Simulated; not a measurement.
**BiRh: a Bi atom hops into a vacancy**

One Bi atom is taken out of a 2×2×1 supercell of BiRh. How high is the barrier for its neighbour Bi15, 4.11 Å away, to move into the hole? The program relaxes both ends, then the band.

All numbers below are computed with an electronic-structure code (DFT PBE, plane waves, PAW, scalar-relativistic, no spin polarisation).

## 1. The system as given

The cell holds 15 atoms (Bi7Rh8): a = 8.262 Å, b = 8.262 Å, c = 5.714 Å, α = 90.00°, β = 90.00°, γ = 120.00°.

The empty site lies at (8.27, 4.78, 4.29) Å, and Bi15 starts at (4.16, 4.78, 4.27) Å. All atoms were shaken by about 0.02 Å to break the symmetry.

Coordinates:

```xyz
15
Lattice="8.2617 0.0000 0.0000 -4.1308 7.1548 0.0000 0.0000 0.0000 5.7140" Properties=species:S:1:pos:R:3 pbc="T T T"
Rh    0.0091    0.0092    0.0060
Rh    0.0024   -0.0049    2.8600
Bi   -0.0041    2.3806    1.4544
Bi    2.0643    1.1899    4.2753
Rh   -2.0725    3.5861    0.0022
Rh   -2.0540    3.5718    2.8262
Bi   -2.0633    5.9528    1.4490
Rh    4.1339   -0.0027    0.0029
Rh    4.1237   -0.0001    2.8421
Bi    4.1455    2.3895    1.3714
Bi    6.2006    1.1732    4.2915
Rh    2.0550    3.5445   -0.0184
Rh    2.0619    3.5843    2.8583
Bi    2.0998    5.9729    1.3885
Bi    4.1609    4.7770    4.2703
```

## 2. The band

crystal.atoms is the first end and neb.final_atoms the second, which differs in Bi15 alone.

The input, input.yaml:

```yaml
crystal:
  lattice:
    - [8.26167656, -5.8e-07, 0.0]
    - [-4.13083778, 7.15482207, 0.0]
    - [0.0, 0.0, 5.713954]
  atoms:
    - { symbol: Rh, position: [0.00173896, 0.00128631, 0.00105327] }
    - { symbol: Rh, position: [-4.622e-05, -0.00068289, 0.50052873] }
    - { symbol: Bi, position: [0.1658689, 0.33273011, 0.25453017] }
    - { symbol: Bi, position: [0.33302669, 0.16631372, 0.74821524] }
    - { symbol: Rh, position: [-0.00024717, 0.50121579, 0.00039113] }
    - { symbol: Rh, position: [0.00099502, 0.49922092, 0.49460601] }
    - { symbol: Bi, position: [0.16625467, 0.83199484, 0.25358592] }
    - { symbol: Rh, position: [0.50018854, -0.0003744, 0.0005044] }
    - { symbol: Rh, position: [0.49913707, -9.67e-06, 0.49739824] }
    - { symbol: Bi, position: [0.66875301, 0.33396578, 0.24000657] }
    - { symbol: Bi, position: [0.83251139, 0.16396964, 0.75106273] }
    - { symbol: Rh, position: [0.49644186, 0.49540422, -0.00321548] }
    - { symbol: Rh, position: [0.50005356, 0.5009675, 0.5002298] }
    - { symbol: Bi, position: [0.67156892, 0.83481061, 0.24300941] }
    - { symbol: Bi, position: [0.83747029, 0.66766432, 0.74734878] }
kpoints:
  mp_grid: { grid: [2, 2, 3] }
magnetization:
  spin_polarized: false
scf:
  occupations: { method: fermi_dirac, width: 0.1 }
hamiltonian:
  pseudopotentials: { kind: paw }
  xc: pbe
basis:
  ecutwfc: 420
neb:
  images: 5
  relax_end_points: true
  climbing: true
  f_tol: 0.1
  max_iterations: 40
  order_check: false
  final_atoms:
    - { symbol: Rh, position: [0.00173896, 0.00128631, 0.00105327] }
    - { symbol: Rh, position: [-4.622e-05, -0.00068289, 0.50052873] }
    - { symbol: Bi, position: [0.1658689, 0.33273011, 0.25453017] }
    - { symbol: Bi, position: [0.33302669, 0.16631372, 0.74821524] }
    - { symbol: Rh, position: [-0.00024717, 0.50121579, 0.00039113] }
    - { symbol: Rh, position: [0.00099502, 0.49922092, 0.49460601] }
    - { symbol: Bi, position: [0.16625467, 0.83199484, 0.25358592] }
    - { symbol: Rh, position: [0.50018854, -0.0003744, 0.0005044] }
    - { symbol: Rh, position: [0.49913707, -9.67e-06, 0.49739824] }
    - { symbol: Bi, position: [0.66875301, 0.33396578, 0.24000657] }
    - { symbol: Bi, position: [0.83251139, 0.16396964, 0.75106273] }
    - { symbol: Rh, position: [0.49644186, 0.49540422, -0.00321548] }
    - { symbol: Rh, position: [0.50005356, 0.5009675, 0.5002298] }
    - { symbol: Bi, position: [0.67156892, 0.83481061, 0.24300941] }
    - { symbol: Bi, position: [1.33442213, 0.66769129, 0.7516174] }
```

Started as:

```
$ dft run input.yaml --threads 4 --pin off --max-ram 8192MiB --backend cpu --events-out ev --progress --plain --runs-dir out
```

Standard output, shortened:

```text
Warning: neb: disabling space-group detection — the band's intermediate images generally break the endpoint symmetry, so no spatial operation reduces the k-mesh or symmetrises the density, except that a semilocal band can use its path's symmetry ahead of convergence; time reversal is [...]
Warning: RAYON_NUM_THREADS=4 ignored (pool sized by the plan → 4); use --threads N
[...]
Pseudopotentials: kind: paw
Pseudopotential: Rh, paw, valence charge 17, recommended cutoff 420 eV (normal), Rh.paw
Pseudopotential: Bi, paw, valence charge 15, recommended cutoff 420 eV (normal), Bi.paw
Functional definition: PBE
[...]
parallel-image band execution: 4 concurrent image workers
NEB image 0
Crystal: 15 atoms, lattice volume = 337.757 Å³
Basis set: ecut = 420 eV, 6601 PW (Γ), exchange–correlation on 120×120×80 points (8 copies of the dense FFT grid, shifted against one another)
Bands: 145, of which v1, the nominal top of the filled ones, is band 121 counted from 1 (120 counted from 0)
Symmetry: 1 space group operations
k-points: 8 of 12 (time reversal used)
[...]
SCF iter   1: F=—  HF=-137998.867384 eV  |F-HF|=—  |Δ(HF+E_count)|=         —  Δρ=4.30e-3  dr2=7.73e-2  ethr=1.77e-3  ⟨swp⟩=5.8  Hψ=4222  notcnv=0  defer=5
[...]
NSCF: frozen V_eff on 8 k-points
NEB image 6
[...]
NSCF: frozen V_eff on 8 k-points
NEB end point (image 0): max|allowed force component| = 7.256e-1 eV/Å (the criterion of neb.relax_end_points is 2.000e-2)
NEB end point (image 6): max|allowed force component| = 5.129e-1 eV/Å (the criterion of neb.relax_end_points is 2.000e-2)
NEB image 0, for its relaxation
[...]
NEB image 0, for its relaxation
[...]
NEB image 0, for its relaxation
[...]
NEB image 0, for its relaxation
[...]
NEB image 0, for its relaxation
[...]
SCF iter   7: F=—  HF=-137999.038211 eV  |F-HF|=—  |Δ(HF+E_count)|=   1.07e-8  Δρ=6.75e-6  dr2=1.50e-7  ethr=1.06e-9  ⟨swp⟩=2.1  Hψ=1738  notcnv=0  defer=56
```

## 3. The log goes on

Output, continued, shortened:

```text
SCF iter   8: F=-137999.038211 eV  HF=-137999.038211 eV  |F-HF|=2.97e-9  |Δ(HF+E_count)|=   5.20e-8  Δρ=2.32e-6  dr2=1.57e-8  ethr=4.15e-11  ⟨swp⟩=4.1  Hψ=3559  notcnv=0
[...]
NEB image 0, for its relaxation
[...]
NEB image 0, for its relaxation
[...]
NEB image 0
[...]
NSCF: frozen V_eff on 8 k-points
NEB end point (image 0): relaxed in 45 SCF iterations, 0.191971 eV lower, largest move of an atom 0.245 Å; not tested for a saddle point
NEB image 6, for its relaxation
[...]
NEB image 6, for its relaxation
[...]
NEB image 6, for its relaxation
[...]
NEB image 6, for its relaxation
[...]
NEB image 6, for its relaxation
[...]
NEB image 6, for its relaxation
[...]
NEB image 6, for its relaxation
[...]
NEB image 6, for its relaxation
[...]
NEB image 6, for its relaxation
[...]
SCF iter   6: F=—  HF=-137999.051987 eV  |F-HF|=—  |Δ(HF+E_count)|=   2.87e-7  Δρ=6.16e-6  dr2=2.04e-7  ethr=4.15e-11  ⟨swp⟩=5.0  Hψ=4179  notcnv=0
```

## 4. The output, continued

The log, continued, shortened:

```text
SCF iter   7: F=-137999.051987 eV  HF=-137999.051987 eV  |F-HF|=2.27e-9  |Δ(HF+E_count)|=   2.31e-8  Δρ=1.72e-6  dr2=6.75e-9  ethr=4.15e-11  ⟨swp⟩=4.6  Hψ=3625  notcnv=0
[...]
NEB image 6
[...]
NSCF: frozen V_eff on 8 k-points
NEB end point (image 6): relaxed in 59 SCF iterations, 0.141684 eV lower, largest move of an atom 0.240 Å; not tested for a saddle point
NEB image 1
[...]
NEB image 2
[...]
NEB image 3
[...]
NEB image 4
[...]
NEB image 5
[...]
SCF iter   8: F=-137996.753709 eV  HF=-137996.753709 eV  |F-HF|=1.22e-9  |Δ(HF+E_count)|=   3.49e-8  Δρ=1.95e-6  dr2=1.34e-8  ethr=4.15e-11  ⟨swp⟩=4.1  Hψ=3574  notcnv=0
[...]
NEB iter   1: max|band force component| = 4.892e1 eV/Å  barrier→ = 18.9345 eV  barrier← = 18.9344 eV  Δτ_max = 0.2000 Å  (61 SCF iters)
[...]
    - { symbol: Rh, position: [-0.013753711130437746, 0.4383943120515222, 0.008887350199816011] }
    - { symbol: Rh, position: [-0.04969068147544062, 0.4374755989748085, 0.4897303039647534] }
    - { symbol: Bi, position: [0.1610615294013303, 0.8188004412708891, 0.24955150169548376] }
    - { symbol: Rh, position: [0.4766075451216423, -0.02103627403704933, -0.02016977261610169] }
    - { symbol: Rh, position: [0.5058426739150578, 0.02266903686055962, 0.4791758118030043] }
    - { symbol: Bi, position: [0.6511102124127299, 0.3428454014045295, 0.20723918213453046] }
    - { symbol: Bi, position: [0.8142544227149404, 0.12519389293808172, 0.7494710209043633] }
    - { symbol: Rh, position: [0.4898538246712897, 0.5238500597661621, -0.008602770023922564] }
    - { symbol: Rh, position: [0.5300608983857502, 0.526298835043011, 0.5066713438979796] }
    - { symbol: Bi, position: [0.6726440725539401, 0.8426269830860217, 0.24656704031349158] }
    - { symbol: Bi, position: [1.1236964313343942, 0.7398387309247729, 0.7492478912199492] }
```

Wall time 20 min (4 threads of Arm Neoverse V1, shared host); peak memory 3 GiB.

## 5. The band, image by image

The 5 inner images lie between the fixed ends 0 and 6. Energy is taken from image 0, and the path length is the program's own coordinate along the band.

| image | path (Å) | energy (eV) | Bi15 x y z (Å) | band force (eV/Å) |
| --- | --- | --- | --- | --- |
| 0 | 0.000 | 0.0000 | 4.14 4.78 4.38 | - |
| 1 | 0.875 | 0.4847 | 4.60 4.90 4.42 | 0.054 |
| 2 | 1.751 | 1.8879 | 5.39 5.16 4.40 | 0.066 |
| 3* | 2.626 | 2.3664 | 6.23 5.29 4.28 | 0.045 |
| 4 | 3.502 | 1.8177 | 7.07 5.14 4.19 | 0.087 |
| 5 | 4.377 | 0.3770 | 7.86 4.88 4.15 | 0.032 |
| 6 | 5.252 | 0.0001 | 8.27 4.78 4.18 | - |

The star marks the climbing image.

image, energy (eV) and a bar:
```
        0      0.000 
        1      0.485 ######
        2      1.888 ########################
        3      2.366 ##############################
        4      1.818 #######################
        5      0.377 #####
        6      0.000
```

The top of the band by iteration:

| iteration | highest image above image 0 (eV) | largest band force (eV/Å) |
| --- | --- | --- |
| 1 | 18.9345 | 48.916 |
| 3 | 4.2819 | 9.385 |
| 5 | 2.6243 | 1.028 |
| 7 | 2.4429 | 0.567 |
| 9 | 2.4023 | 0.113 |
| 11 | 2.3791 | 0.330 |
| 13 | 2.3708 | 0.124 |
| 15 | 2.3664 | 0.087 |

The band as a trajectory file:

```xyz
15
Lattice="8.262 0.000 0.000 -4.131 7.155 0.000 0.000 0.000 5.714" Properties=species:S:1:pos:R:3 pbc="T T T" image=0 dE=0.0000
Rh    0.134    0.080    0.015
Rh   -0.170   -0.108    2.808
Bi    0.007    2.461    1.542
Bi    2.050    1.178    4.084
Rh   -2.026    3.590   -0.001
Rh   -2.103    3.557    2.907
Bi   -1.994    5.923    1.530
Rh    4.004    0.065   -0.035
Rh    4.255    0.020    2.850
Bi    4.163    2.396    1.422
Bi    6.211    1.192    4.369
Rh    2.061    3.423   -0.033
Rh    2.156    3.669    2.851
Bi    1.972    5.903    1.191
Bi    4.142    4.776    4.380
15
Lattice="8.262 0.000 0.000 -4.131 7.155 0.000 0.000 0.000 5.714" Properties=species:S:1:pos:R:3 pbc="T T T" image=1 dE=0.4847
Rh    0.086    0.151    0.062
Rh    0.020   -0.095    2.843
Bi    0.162    2.502    1.649
Bi    2.067    1.314    4.209
Rh   -1.917    3.296    0.010
Rh   -2.174    3.340    2.809
Bi   -1.962    5.810    1.482
Rh    4.014   -0.059   -0.094
Rh    4.100    0.114    2.777
Bi    4.048    2.391    1.257
Bi    6.182    1.008    4.267
Rh    2.018    3.671   -0.070
Rh    2.302    3.783    2.924
Bi    2.005    6.004    1.339
Bi    4.597    4.896    4.419
15
Lattice="8.262 0.000 0.000 -4.131 7.155 0.000 0.000 0.000 5.714" Properties=species:S:1:pos:R:3 pbc="T T T" image=2 dE=1.8879
Rh    0.074    0.148    0.074
Rh    0.046   -0.127    2.876
Bi    0.177    2.457    1.664
Bi    2.090    1.385    4.233
Rh   -1.899    3.158    0.038
Rh   -2.187    3.211    2.791
Bi   -1.933    5.826    1.511
Rh    3.999   -0.124   -0.127
Rh    4.106    0.168    2.743
Bi    3.992    2.433    1.203
Bi    6.189    0.928    4.272
Rh    1.923    3.712   -0.063
Rh    2.230    3.773    2.910
Bi    2.031    6.014    1.365
Bi    5.393    5.164    4.399
15
Lattice="8.262 0.000 0.000 -4.131 7.155 0.000 0.000 0.000 5.714" Properties=species:S:1:pos:R:3 pbc="T T T" image=3 dE=2.3664
Rh    0.087    0.137    0.098
Rh    0.118   -0.195    2.971
Bi    0.154    2.422    1.662
Bi    2.076    1.439    4.261
Rh   -1.925    3.137    0.051
Rh   -2.218    3.130    2.798
Bi   -2.052    5.858    1.426
Rh    4.024   -0.151   -0.115
Rh    4.085    0.162    2.738
Bi    3.963    2.453    1.184
Bi    6.210    0.896    4.282
Rh    1.883    3.748   -0.049
Rh    2.205    3.766    2.895
Bi    2.076    6.029    1.409
Bi    6.227    5.293    4.281
15
Lattice="8.262 0.000 0.000 -4.131 7.155 0.000 0.000 0.000 5.714" Properties=species:S:1:pos:R:3 pbc="T T T" image=4 dE=1.8177
Rh    0.092    0.127    0.070
Rh    0.115   -0.139    2.955
Bi    0.128    2.395    1.638
Bi    2.059    1.387    4.278
Rh   -1.947    3.212    0.064
Rh   -2.238    3.160    2.822
Bi   -2.156    5.827    1.370
Rh    4.071   -0.091   -0.034
Rh    4.104    0.178    2.761
Bi    3.949    2.493    1.188
Bi    6.231    0.928    4.301
Rh    1.844    3.757   -0.062
Rh    2.162    3.732    2.908
Bi    2.117    6.016    1.446
Bi    7.069    5.142    4.190
15
Lattice="8.262 0.000 0.000 -4.131 7.155 0.000 0.000 0.000 5.714" Properties=species:S:1:pos:R:3 pbc="T T T" image=5 dE=0.3770
Rh    0.085    0.065    0.037
Rh    0.085   -0.068    2.927
Bi    0.071    2.359    1.569
Bi    2.074    1.308    4.302
Rh   -1.954    3.373    0.034
Rh   -2.205    3.301    2.845
Bi   -2.139    5.817    1.414
Rh    4.079   -0.073   -0.003
Rh    4.106    0.178    2.777
Bi    3.979    2.523    1.203
Bi    6.226    1.021    4.325
Rh    1.815    3.751   -0.066
Rh    2.075    3.683    2.917
Bi    2.131    6.002    1.469
Bi    7.860    4.884    4.149
15
Lattice="8.262 0.000 0.000 -4.131 7.155 0.000 0.000 0.000 5.714" Properties=species:S:1:pos:R:3 pbc="T T T" image=6 dE=0.0001
Rh    0.132    0.023   -0.008
Rh   -0.136    0.069    2.876
Bi    0.032    2.400    1.418
Bi    2.080    1.192    4.176
Rh   -1.980    3.672   -0.008
Rh   -2.068    3.421    2.878
Bi   -2.165    5.900    1.660
Rh    3.947   -0.107    0.038
Rh    4.270    0.072    2.830
Bi    4.137    2.458    1.306
Bi    6.179    1.178    4.478
Rh    2.032    3.550   -0.065
Rh    2.102    3.597    2.842
Bi    2.136    5.924    1.299
Bi    8.273    4.776    4.183
```

## 6. Outcome

| quantity | value |
| --- | --- |
| relaxation of the ends | 0.192 eV lower, moves up to 0.24 Å; 0.142 eV lower, moves up to 0.24 Å |
| barrier forwards | 2.37 eV |
| barrier backwards | 2.37 eV |
| second end relative to first | 0.000 eV |
| highest image | 3 of 0 to 6, climbing |
| band iterations | 15 |

What this shows: The barrier from the first end is 2.37 eV, 92 times kT at 300 K, which at an assumed attempt frequency of 10^13 s⁻¹ means a rate near 10^-27 s⁻¹. The ends differ by 1 meV at most. The input switches the test of curvatures off, so the top was not shown to be a first-order saddle. The cell of 15 atoms is small, so the barrier is not converged with size.
